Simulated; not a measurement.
**TaP: one candidate structure**

Where does TaP go from the start given, structure listed in a database for this formula (I4_1md, No. 109)?

Method: DFT PBE, scalar-relativistic, plane waves, PAW.

## 1. Starting point

Symmetry: I4_1md, No. 109, tetragonal system. The conventional cell has a = 3.325 Å, b = 3.325 Å, c = 11.401 Å, α = 90.00°, β = 90.00°, γ = 90.00°. Around Ta (site symmetry 2mm) lie 6 P at 2.53 to 2.54 Å. P (site symmetry 2mm) is surrounded by 6 Ta at 2.53 to 2.54 Å.

Structure file:

```xyz
4
Lattice="-1.6625 1.6625 5.7007 1.6625 -1.6625 5.7007 1.6625 1.6625 -5.7007" Properties=species:S:1:pos:R:3 pbc="T T T"
Ta    0.0000    1.6625    2.8456
Ta    0.0000    0.0000   11.3967
P     1.6625    0.0000    1.8974
P     0.0000    0.0000    4.7477
```

## 2. Quick check of gap, pressure and forces

input.yaml

```yaml
crystal:
  lattice:
    - [-1.6624996, 1.6624996, 5.70069652]
    - [1.6624996, -1.6624996, 5.70069652]
    - [1.6624996, 1.6624996, -5.70069652]
  atoms:
    - { symbol: Ta, position: [0.74958442, 0.24958442, 0.5] }
    - { symbol: Ta, position: [0.99958442, 0.99958442, 0.0] }
    - { symbol: P, position: [0.16641757, 0.66641757, 0.5] }
    - { symbol: P, position: [0.41641757, 0.41641757, 0.0] }
basis:
  ecutwfc: 420
kpoints:
  mp_grid: { grid: [8, 8, 8] }
hamiltonian:
  xc: pbe
scf:
  occupations: { method: gaussian, width: 0.1 }
  lower_state_search: "off"
output:
  forces: true
  stress: true
  eigenvalues: true
```

Run with:

```
$ dft run input.yaml --threads 1 --pin off --max-ram 2560MiB --backend cpu --events-out ev --progress --plain --runs-dir out
```

Output, cut to the lines that bear on the results:

```text
[...]
SCF converged after 6 iterations
Free energy (F): -21379.695547 eV
[...]
E sigma→0 (E₀):  -21379.693607 eV
Entropy (-TS):   -0.003880 eV (-0.970 meV/atom)
Fermi energy:    16.041520 eV
[...]
--- Forces (eV/Å), atoms counted from 1 ---
  atom   1  Ta     0.00000000     0.00000000    -0.01422213
  atom   2  Ta    -0.00000000     0.00000000    -0.01422213
  atom   3  P      0.00000000     0.00000000     0.01422627
  atom   4  P     -0.00000000     0.00000000     0.01422627
[...]
--- Stress (GPa, compression-positive) ---
        1.861430      -0.000000      -0.000000
       -0.000000       1.861430      -0.000000
       -0.000000       0.000000       1.541569
  P = ⅓ Tr σ = 1.7548 GPa (17.548 kbar)
--- Band table (eV; the first three rows and the last of 59) ---
  k-point 0: bands = ["-51.9834", "-51.9679", "-18.6786", "-18.5324", "-18.5324", "-18.3919", "-18.3919", "-18.3499", "2.3255", "5.1086", "8.9826", "12.6476", "13.4948", "13.4948", "13.5366", "14.0492", "14.3974", "14.3974", "17.0867", "18.0330", "18.6128", "19.2024"]
[...]
```

Wall time 13 s (1 thread of Arm Neoverse N1, shared host); peak memory 0.36 GiB.

The probe gives pressure 1.8 GPa, largest force 0.01 eV/Å, gap on this mesh none (metal). The gap decides the next run's mesh: 20×20×20 points.

## 3. Full relaxation

Changes to input.yaml since step 2:

```diff
@@ -13,3 +13,3 @@
 kpoints:
-  mp_grid: { grid: [8, 8, 8] }
+  mp_grid: { grid: [20, 20, 20] }
 hamiltonian:
@@ -18,3 +18,2 @@
   occupations: { method: gaussian, width: 0.1 }
-  lower_state_search: "off"
 output:
@@ -23 +22,6 @@
   eigenvalues: true
+relax:
+  adjacent_minimum: "off"
+  f_tol: 0.01
+  max_steps: 80
+  cell: { stress_tol: 0.05 }
```

Run with:

```
$ dft run input.yaml --threads 1 --pin off --max-ram 2560MiB --backend cpu --events-out ev --progress --plain --runs-dir out
```

Output:

```text
Warning: RAYON_NUM_THREADS=1 ignored (pool sized by the plan → 1); use --threads N
basis.fft_grid_basis auto: the FFT boxes are laid along the combinations [[1, 0, 1], [0, 1, 1], [0, 0, 1]] of the cell's own vectors, 3.325, 3.325 and 6.167 Å long. The dense box has 24×24×45 points. Along the cell's own vectors, as sized, it would have 45×45×45, 3.52 times as many. Of the 8 symmetry operations that the crystal satisfies within crystal.symmetry.tolerance (time reversal apart; of a slab, those that keep its plane) the dense box along the cell's own vectors carries 8, and the one as laid loses 6 of those. basis.fft_grid_basis: typed keeps the cell's own vectors: state it where this run's energies or levels are differenced outside the engine with another run's, or held beside a run that keeps those vectors.
Engine: dft, aarch64-unknown-linux-gnu
Pseudopotentials: kind: paw
Pseudopotential: Ta, paw, valence charge 13, recommended cutoff 420 eV (normal), Ta.paw
Pseudopotential: P, paw, valence charge 5, recommended cutoff 420 eV (normal), P.paw
Functional definition: PBE
  parameter kappa = 0.804
  parameter beta = 0.06672455060314922
  exchange = pbe_x(kappa = kappa, mu = beta*pi^2/3)
  correlation = pbe_c(beta = beta)
Crystal: 4 atoms, lattice volume = 63.025 Å³
Basis set: ecut = 420 eV, 1215 PW (Γ), FFT grids on a1+a3, a2+a3, a3, exchange–correlation on 48×48×90 points (8 copies of the dense FFT grid, shifted against one another)
Bands: 22, of which v1, the nominal top of the filled ones, is band 18 counted from 1 (17 counted from 0)
Symmetry: 8 space group operations
Space group: I41md (ITA 109), of the structure as read, at distance tolerance 4.0e-5 Å
k-points: 641 of 8000 (time reversal used)
Non-local potential: Ta, projectors of the file, l = 0: 3, l = 1: 2, l = 2: 2, l = 3: 1
Non-local potential: P, projectors of the file, l = 0: 2, l = 1: 2, l = 2: 2
PAW form: soft (Blöchl's): semilocal exchange-correlation on the pseudo side does not see the compensation charge
PAW one-centre angular grid: Ta, 590 points (default); XC on 64 Gauss nodes
PAW one-centre angular grid: P, 110 points (default); XC on 64 Gauss nodes
Initial density: superposition of atomic densities (neutral atoms: chi_scale 0, normalization atom), corrected by the library's trained network
Initial wavefunctions: pseudopotential atomic-orbital guess
Functional: x = pbe(κ = 0.804, μ = 0.2195149727645171), c = pbe(β = 0.06672455060314922)
SCF iter   1: F=—  HF=-21379.712408 eV  |F-HF|=—  |Δ(HF+E_count)|=         —  Δρ=8.09e-3  dr2=3.51e-2  ethr=1.77e-3  ⟨swp⟩=5.3  Hψ=69521  notcnv=0
preconditioner: auto → Kerker (q_TF=auto, 2.485 Å⁻¹)  [metal: Δε(μ)=0.010 eV  Ē_g=7.236 eV  σ=0.100 eV  W_gap=0.05  n_scr=12 (ndim 8)  ℏωp=20.9 eV  f_vac=0.000  D(μ)=0.26/eV (n_scr^D=0)]
SCF iter   2: F=—  HF=-21379.708950 eV  |F-HF|=—  |Δ(HF+E_count)|=   3.46e-3  Δρ=4.31e-3  dr2=7.86e-3  ethr=9.75e-5  ⟨swp⟩=1.0  Hψ=19233  notcnv=0
SCF iter   3: F=—  HF=-21379.708972 eV  |F-HF|=—  |Δ(HF+E_count)|=   2.20e-5  Δρ=8.96e-4  dr2=3.66e-4  ethr=2.18e-5  ⟨swp⟩=2.1  Hψ=18911  notcnv=0
SCF iter   4: F=—  HF=-21379.708980 eV  |F-HF|=—  |Δ(HF+E_count)|=   7.93e-6  Δρ=1.23e-4  dr2=1.07e-5  ethr=1.02e-6  ⟨swp⟩=2.2  Hψ=19584  notcnv=0
SCF iter   5: F=—  HF=-21379.708978 eV  |F-HF|=—  |Δ(HF+E_count)|=   2.40e-6  Δρ=2.16e-5  dr2=2.62e-7  ethr=2.97e-8  ⟨swp⟩=2.0  Hψ=20142  notcnv=0
SCF iter   6: F=-21379.708978 eV  HF=-21379.708978 eV  |F-HF|=2.78e-9  |Δ(HF+E_count)|=   6.25e-8  Δρ=3.78e-6  dr2=8.69e-9  ethr=2.78e-10  ⟨swp⟩=5.3  Hψ=62248  notcnv=0
SCF 1 converged in 6 iterations: F = -21379.708978 eV  dr2 = 8.69e-9
relax step   1: F+E_penalty+E_count = -21379.70897759 eV  Δ(F+E_penalty+E_count) = +0.000e0 eV  max|allowed force component| = 1.028e-2 eV/Å  Δτ_max = 0.0000 Å  P = +1.679 GPa  Ω = 63.025 Å³  (6 SCF iters, dr2 threshold 1.00e-7 eV, accepted)
Crystal: 4 atoms, lattice volume = 63.821 Å³
Basis set: ecut = 420 eV, 1231 PW (Γ), FFT grids on a1+a3, a2+a3, a3, exchange–correlation on 48×48×90 points (8 copies of the dense FFT grid, shifted against one another)
Initial density: handed on by an earlier stage of this run
Initial wavefunctions: those handed on with the density
iter 1 solved again at ethr=1.50e-6 eV; its pass at ethr=3.10e-3 eV (dr2=5.42e-4 eV) is discarded
SCF iter   1: F=—  HF=-21379.710445 eV  |F-HF|=—  |Δ(HF+E_count)|=         —  Δρ=8.37e-4  dr2=5.13e-4  ethr=1.50e-6  ⟨swp⟩=2.4  Hψ=91183  notcnv=0
preconditioner: auto → Kerker (q_TF=auto, 2.480 Å⁻¹)  [metal: Δε(μ)=0.007 eV  Ē_g=7.124 eV  σ=0.100 eV  W_gap=0.04  n_scr=12 (ndim 8)  ℏωp=20.8 eV  f_vac=0.000  D(μ)=0.26/eV (n_scr^D=0)]
SCF iter   2: F=—  HF=-21379.710344 eV  |F-HF|=—  |Δ(HF+E_count)|=   1.00e-4  Δρ=5.04e-4  dr2=2.01e-4  ethr=1.42e-6  ⟨swp⟩=1.0  Hψ=14102  notcnv=0
SCF iter   3: F=—  HF=-21379.710274 eV  |F-HF|=—  |Δ(HF+E_count)|=   7.02e-5  Δρ=7.94e-5  dr2=5.47e-6  ethr=5.58e-7  ⟨swp⟩=2.0  Hψ=19124  notcnv=0
SCF iter   4: F=-21379.710273 eV  HF=-21379.710273 eV  |F-HF|=9.15e-9  |Δ(HF+E_count)|=   7.22e-7  Δρ=1.73e-5  dr2=1.59e-7  ethr=1.11e-9  ⟨swp⟩=4.0  Hψ=68576  notcnv=0
SCF 2 converged in 4 iterations: F = -21379.710273 eV  dr2 = 1.59e-7
relax step   2: F+E_penalty+E_count = -21379.71027340 eV  Δ(F+E_penalty+E_count) = -1.296e-3 eV  max|allowed force component| = 1.700e-2 eV/Å  Δτ_max = 0.0024 Å  P = -1.063 GPa  Ω = 63.821 Å³  energy of the carried Pulay correction = -2.438e-4 eV  (4 SCF iters, dr2 threshold 4.00e-7 eV, accepted)
Crystal: 4 atoms, lattice volume = 63.523 Å³
iter 1 solved again at ethr=2.50e-7 eV; its pass at ethr=3.10e-3 eV (dr2=9.02e-5 eV) is discarded
SCF iter   1: F=—  HF=-21379.711726 eV  |F-HF|=—  |Δ(HF+E_count)|=         —  Δρ=3.92e-4  dr2=1.05e-4  ethr=2.50e-7  ⟨swp⟩=3.2  Hψ=86227  notcnv=0
preconditioner: auto → Kerker (q_TF=auto, 2.482 Å⁻¹)  [metal: Δε(μ)=0.010 eV  Ē_g=7.148 eV  σ=0.100 eV  W_gap=0.06  n_scr=12 (ndim 8)  ℏωp=20.8 eV  f_vac=0.000  D(μ)=0.27/eV (n_scr^D=0)]
SCF iter   2: F=—  HF=-21379.711702 eV  |F-HF|=—  |Δ(HF+E_count)|=   2.40e-5  Δρ=2.35e-4  dr2=4.08e-5  ethr=2.50e-7  ⟨swp⟩=1.0  Hψ=14102  notcnv=0
SCF iter   3: F=—  HF=-21379.711688 eV  |F-HF|=—  |Δ(HF+E_count)|=   1.39e-5  Δρ=3.29e-5  dr2=8.50e-7  ethr=1.13e-7  ⟨swp⟩=2.0  Hψ=19238  notcnv=0
SCF iter   4: F=-21379.711688 eV  HF=-21379.711688 eV  |F-HF|=6.00e-10  |Δ(HF+E_count)|=   1.41e-7  Δρ=6.67e-6  dr2=2.48e-8  ethr=1.11e-9  ⟨swp⟩=5.4  Hψ=58120  notcnv=0
SCF 3 converged in 4 iterations: F = -21379.711688 eV  dr2 = 2.48e-8
relax step   3: F+E_penalty+E_count = -21379.71168779 eV  Δ(F+E_penalty+E_count) = -1.414e-3 eV  max|allowed force component| = 4.060e-4 eV/Å  Δτ_max = 0.0014 Å  P = -0.036 GPa  Ω = 63.523 Å³  energy of the carried Pulay correction = -1.528e-4 eV  (4 SCF iters, dr2 threshold 4.00e-7 eV, accepted)
Crystal: 4 atoms, lattice volume = 63.505 Å³
iter 1 solved again at ethr=4.60e-9 eV; its pass at ethr=3.10e-3 eV (dr2=1.66e-6 eV) is discarded
SCF iter   1: F=—  HF=-21379.711700 eV  |F-HF|=—  |Δ(HF+E_count)|=         —  Δρ=5.17e-5  dr2=2.11e-6  ethr=4.60e-9  ⟨swp⟩=3.4  Hψ=86937  notcnv=0
preconditioner: auto → Kerker (q_TF=auto, 2.482 Å⁻¹)  [metal: Δε(μ)=0.010 eV  Ē_g=7.150 eV  σ=0.100 eV  W_gap=0.05  n_scr=12 (ndim 8)  ℏωp=20.8 eV  f_vac=0.000  D(μ)=0.27/eV (n_scr^D=0)]
SCF iter   2: F=—  HF=-21379.711697 eV  |F-HF|=—  |Δ(HF+E_count)|=   2.72e-6  Δρ=3.01e-5  dr2=7.33e-7  ethr=4.60e-9  ⟨swp⟩=1.8  Hψ=17534  notcnv=0
SCF iter   3: F=-21379.711697 eV  HF=-21379.711697 eV  |F-HF|=2.94e-9  |Δ(HF+E_count)|=   2.18e-7  Δρ=4.20e-6  dr2=1.28e-8  ethr=3.83e-11  ⟨swp⟩=4.0  Hψ=61765  notcnv=0
SCF 4 converged in 3 iterations: F = -21379.711697 eV  dr2 = 1.28e-8
relax step   4: F+E_penalty+E_count = -21379.71169669 eV  Δ(F+E_penalty+E_count) = -8.899e-6 eV  max|allowed force component| = 7.053e-4 eV/Å  Δτ_max = 0.0002 Å  P = +0.012 GPa  Ω = 63.505 Å³  energy of the carried Pulay correction = -1.474e-4 eV  (3 SCF iters, dr2 threshold 1.38e-8 eV, accepted)
Initial wavefunctions: pseudopotential atomic-orbital guess (no wavefunctions were taken with the density)
iter 1 solved again at ethr=1.74e-8 eV; its pass at ethr=3.10e-3 eV (dr2=6.26e-6 eV) is discarded
SCF iter   1: F=—  HF=-21379.711850 eV  |F-HF|=—  |Δ(HF+E_count)|=         —  Δρ=5.37e-5  dr2=6.09e-8  ethr=1.74e-8  ⟨swp⟩=3.9  Hψ=116849  notcnv=0
preconditioner: auto → Kerker (q_TF=auto, 2.482 Å⁻¹)  [metal: Δε(μ)=0.010 eV  Ē_g=7.150 eV  σ=0.100 eV  W_gap=0.06  n_scr=12 (ndim 8)  ℏωp=20.8 eV  f_vac=0.000  D(μ)=0.27/eV (n_scr^D=0)]
SCF iter   2: F=—  HF=-21379.711851 eV  |F-HF|=—  |Δ(HF+E_count)|=   1.70e-6  Δρ=2.73e-5  dr2=1.88e-8  ethr=1.69e-10  ⟨swp⟩=2.0  Hψ=18660  notcnv=0
SCF iter   3: F=—  HF=-21379.711853 eV  |F-HF|=—  |Δ(HF+E_count)|=   1.36e-6  Δρ=1.09e-6  dr2=4.75e-10  ethr=5.23e-11  ⟨swp⟩=2.0  Hψ=24820  notcnv=0
SCF iter   4: F=-21379.711853 eV  HF=-21379.711853 eV  |F-HF|=3.64e-12  |Δ(HF+E_count)|=   1.12e-9  Δρ=1.45e-7  dr2=1.36e-11  ethr=1.00e-12  ⟨swp⟩=3.7  Hψ=60959  notcnv=0
SCF 5 converged in 4 iterations: F = -21379.711853 eV  dr2 = 1.36e-11
relax step   5: F+E_penalty+E_count = -21379.71185271 eV  Δ(F+E_penalty+E_count) = -1.560e-4 eV  max|allowed force component| = 6.817e-4 eV/Å  Δτ_max = 0.0000 Å  P = +0.015 GPa  Ω = 63.505 Å³  stress off target by 2.80e-2 GPa  SCF on the basis re-selected at this cell (its energy is not comparable with the rows above)  (4 SCF iters)
basis re-selected at this cell: Δ(F+E_penalty+E_count) = -1.560e-4 eV, ΔP = +0.003 GPa vs the last step (what re-selecting the basis moved, of the pressure what is left beyond the Pulay correction that the steps carried, after the strain that the cell walked since its last selection, with what the two solves' SCF thresholds leave and, on support functions, any second-order correction that the steps lacked; it is no measure of the basis error at this ecutwfc). This SCF's stress stands 2.80e-2 GPa from its target on what of the cell is left free (relax.cell.stress_tol is 5.00e-2 GPa) and its largest allowed force component is 6.82e-4 eV/Å (relax.f_tol is 1.00e-2 eV/Å): within both
SCF converged after 4 iterations
Free energy (F): -21379.711853 eV
Harris-Foulkes:  -21379.711853 eV  (|F-HF|=3.64e-12)
Internal energy: -21379.710528 eV  (E = F + TS)
E sigma→0 (E₀):  -21379.711190 eV
Entropy (-TS):   -0.001325 eV (-0.331 meV/atom)
Fermi energy:    15.884220 eV
--- Per-component energies (eV) ---
  E_band       = -215.087002
  E_kinetic    = 879.225064
  E_local      = -1416.296904  (includes V_loc(G=0)·N_el)
  E_nonlocal   = 96.072864
  E_hartree    = 501.561771
  E_xc         = -564.030014
  E_vxc        = -535.187741  (∫ρ·V_xc dr)
  E_paw        = -17932.438458  (= ΣΔE_a)
  E_vpaw       = -242.024145  (= ΣTr[D̂ρ^β])
  E_aug_tail   = 0.000327  (compensation charges beyond the density's cutoff)
  E_ewald      = -2943.805177
  E_smearing   = -0.001325  (= −TS)
  E_closure    = 0.000000  (closes the sum)
  Σ components = -21379.711853   (vs F -21379.711853, Δ=0.00e0)
--- Forces (eV/Å), atoms counted from 1 ---
  atom   1  Ta     0.00000000    -0.00000000     0.00068181
  atom   2  Ta    -0.00000000     0.00000000     0.00068181
  atom   3  P      0.00000000    -0.00000000    -0.00068162
  atom   4  P     -0.00000000     0.00000000    -0.00068162
  max |Σ_I F_I| component: 3.82e-7 eV/Å
--- Stress (GPa, compression-positive) ---
        0.008813       0.000000      -0.000000
        0.000000       0.008813      -0.000000
       -0.000000       0.000000       0.027954
  P = ⅓ Tr σ = 0.0152 GPa (0.152 kbar)
--- Band table (eV; the first three rows and the last of 641) ---
  k-point 0: bands = ["-52.1471", "-52.1318", "-18.8312", "-18.6927", "-18.6927", "-18.5527", "-18.5527", "-18.5092", "2.2333", "4.9997", "8.8857", "12.5454", "13.3547", "13.3547", "13.4296", "13.9476", "14.2555", "14.2555", "16.9207", "17.8655", "18.4674", "19.0577"]
  k-point 1: bands = ["-52.1467", "-52.1316", "-18.8286", "-18.6984", "-18.6970", "-18.5587", "-18.5570", "-18.5085", "2.3078", "5.0308", "8.9222", "12.4089", "13.2257", "13.3657", "13.4150", "13.7759", "14.2594", "14.4052", "16.7825", "17.6459", "18.5412", "18.8002"]
  k-point 2: bands = ["-52.1454", "-52.1309", "-18.8211", "-18.7145", "-18.7089", "-18.5747", "-18.5693", "-18.5078", "2.5260", "5.1145", "9.0442", "12.0767", "13.0222", "13.0493", "13.0691", "13.7801", "14.4642", "14.6594", "16.4595", "17.1065", "18.5200", "18.7756"]
  k-point 640: bands = ["-52.1395", "-52.1395", "-18.6987", "-18.6987", "-18.6726", "-18.6726", "-18.5466", "-18.5466", "3.3238", "3.3238", "11.3252", "11.3252", "12.8892", "12.8892", "12.9036", "12.9036", "14.9551", "14.9551", "17.3564", "17.3564", "18.6670", "18.6670"]
--- Relaxed structure (4 steps of the walk, 4 accepted, 1 SCFs on fresh bases) ---
  F+E_penalty+E_count = -21379.71185271 eV   max|allowed force component| = 6.817e-4 eV/Å   (the final SCF, on the basis selected at the relaxed cell)
  cell:  # Å, volume = 63.5051 Å³
    - [-1.6684927701096197, 1.6684927701096197, 5.702956323718893]
    - [1.6684927701096197, -1.6684927701096197, 5.702956323718893]
    - [1.6684927701096197, 1.6684927701096197, -5.702956323718893]
  atoms:
    - { symbol: Ta, position: [0.7494857621636721, 0.24948576216367221, 0.49999999999999994] }
    - { symbol: Ta, position: [0.9994857621636721, 0.9994857621636721, -3.500829640003921e-33] }
    - { symbol: P, position: [0.16651622783632763, 0.6665162278363277, 0.49999999999999994] }
    - { symbol: P, position: [0.41651622783632763, 0.41651622783632763, -1.4582190032648356e-33] }
```

Wall time 14 min (1 thread of Arm Neoverse N1, shared host); peak memory 1.1 GiB.

The steps of the relaxation:

| step | energy from step 1 (eV/cell) | largest force component (eV/Å) | pressure (GPa) | volume (Å³) |
| --- | --- | --- | --- | --- |
| 1 | 0.0000 | 0.0103 | 1.68 | 63.02 |
| 2 | -0.0013 | 0.0170 | -1.06 | 63.82 |
| 3 | -0.0027 | 0.0004 | -0.04 | 63.52 |
| 4 | -0.0027 | 0.0007 | 0.01 | 63.51 |
| 5 | -0.0029 | 0.0007 | 0.02 | 63.51 |

Step 1 is the start. Step 5 repeats the geometry before it on a plane-wave basis chosen anew for that cell, so its energy need not be comparable with the rows above.

Lengths and angles in the start's conventional setting:

|  | before | after | change |
| --- | --- | --- | --- |
| a (Å) | 3.325 | 3.337 | +0.4 % |
| b (Å) | 3.325 | 3.337 | +0.4 % |
| c (Å) | 11.401 | 11.406 | 0.0 % |
| volume (Å³/atom) | 15.76 | 15.88 | +0.8 % |
| shortest distance (Å) | 2.526 | 2.532 | +0.2 % |
| space group (0.01 Å) | I4_1md | I4_1md | same |

The run keeps the 8 symmetry operations of the start, so it could not have lowered the symmetry.

## 4. Changing settings: hubbard.sites [{species: Ta, l: d, u_eff: 2.0}], hubbard.double_counting fll

input.yaml

```yaml
crystal:
  lattice:
    - [-1.6684927701, 1.6684927701, 5.7029563237]
    - [1.6684927701, -1.6684927701, 5.7029563237]
    - [1.6684927701, 1.6684927701, -5.7029563237]
  atoms:
    - { symbol: Ta, position: [0.7494857622, 0.2494857622, 0.5] }
    - { symbol: Ta, position: [0.9994857622, 0.9994857622, 0.0] }
    - { symbol: P, position: [0.1665162278, 0.6665162278, 0.5] }
    - { symbol: P, position: [0.4165162278, 0.4165162278, 0.0] }
basis:
  ecutwfc: 420
kpoints:
  mp_grid: { grid: [20, 20, 20] }
hamiltonian:
  xc: pbe
  hubbard: { sites: [{ species: Ta, l: d, u_eff: 2.0 }], double_counting: fll }
scf:
  occupations: { method: gaussian, width: 0.1 }
output:
  forces: true
  eigenvalues: true
  stress: true
```

Run with:

```
$ dft run input.yaml --threads 1 --pin off --max-ram 2560MiB --backend cpu --events-out ev --progress --plain --runs-dir out
```

Output, cut to the lines that bear on the results:

```text
Warning: RAYON_NUM_THREADS=1 ignored (pool sized by the plan → 1); use --threads N
[...]
Ta: projections on atomic orbitals take those of the free atom [Kr 4d10 4f14] 5s2 5p6 5d3 6s2, of charge +0.00 (hamiltonian.pseudopotentials.projection_atoms); the dataset's partial waves leave at most 6.0e-5 of an orbital's norm unspanned inside its sphere
P: projections on atomic orbitals take those of the free atom [Ne] 3s2 3p3, of charge +0.00 (hamiltonian.pseudopotentials.projection_atoms); the dataset's partial waves leave at most 1.0e-7 of an orbital's norm unspanned inside its sphere
[...]
[... 4 set-up lines as earlier in the session ...]
[...]
Crystal: 4 atoms, lattice volume = 63.505 Å³
[...]
SCF iter   7: F=-21374.854578 eV  HF=-21374.854578 eV  |F-HF|=7.14e-9  |Δ(HF+E_count)|=   7.79e-8  Δρ=6.72e-6  dr2=2.93e-8  ethr=2.78e-10  ⟨swp⟩=3.8  Hψ=64927  notcnv=0
[...]
SCF converged after 7 iterations
Free energy (F): -21374.854578 eV
[...]
E sigma→0 (E₀):  -21374.853953 eV
Entropy (-TS):   -0.001249 eV (-0.312 meV/atom)
Fermi energy:    16.007186 eV
[...]
--- Forces (eV/Å), atoms counted from 1 ---
  atom   1  Ta     0.00000000    -0.00000000     0.00328089
  atom   2  Ta    -0.00000000    -0.00000000     0.00328089
  atom   3  P      0.00000000     0.00000000    -0.00326406
  atom   4  P     -0.00000000     0.00000000    -0.00326406
[...]
--- Stress (GPa, compression-positive) ---
        1.145445      -0.000000      -0.000000
       -0.000000       1.145445      -0.000000
       -0.000000       0.000000       1.234730
  P = ⅓ Tr σ = 1.1752 GPa (11.752 kbar)
--- Band table (eV; the first three rows and the last of 641) ---
[... band rows left out ...]
[...]
Occupation matrices written to <dir>
```

Run time: 3.5 min. Hardware: 1 thread of Arm Neoverse N1, shared host; peak memory 1.7 GiB.

```tsv
run	ending	energy change	pressure (GPa)	gap (eV)	force (eV/Å)	cycles	time
step 3	converged	0	0.0	0.00	0.00	-	14 min
variant	converged	+1.21 eV/atom (U changed: no physical gain or loss)	1.2	0.00	0.00	7	3.5 min
```

Changing the Hubbard U moves the energy by +1.21 eV/atom, and the pressure goes from 0.0 to 1.2 GPa. The U term adds an energy of its own, so the shift says nothing about which run is better.

## 5. Results

Formation energies count from the elements, computed with the same settings in runs not shown here.

```
                          quantity                                                                       value
               cell (conventional)  a = 3.337 Å, b = 3.337 Å, c = 11.406 Å, α = 90.00°, β = 90.00°, γ = 90.00°
                       space group                                                            I4_1md (No. 109)
                            volume                                                               15.88 Å³/atom
                   gap on the mesh                                                                none (metal)
formation energy from the elements                                                              -0.966 eV/atom
```

What this shows: The space group stayed I4_1md, and from the first guess the volume went from 15.76 to 15.88 Å³/atom. With -0.97 eV/atom it lies under the elements, which doesn't yet make it stable against other compounds of them. Spin-orbit coupling is left out for Ta.
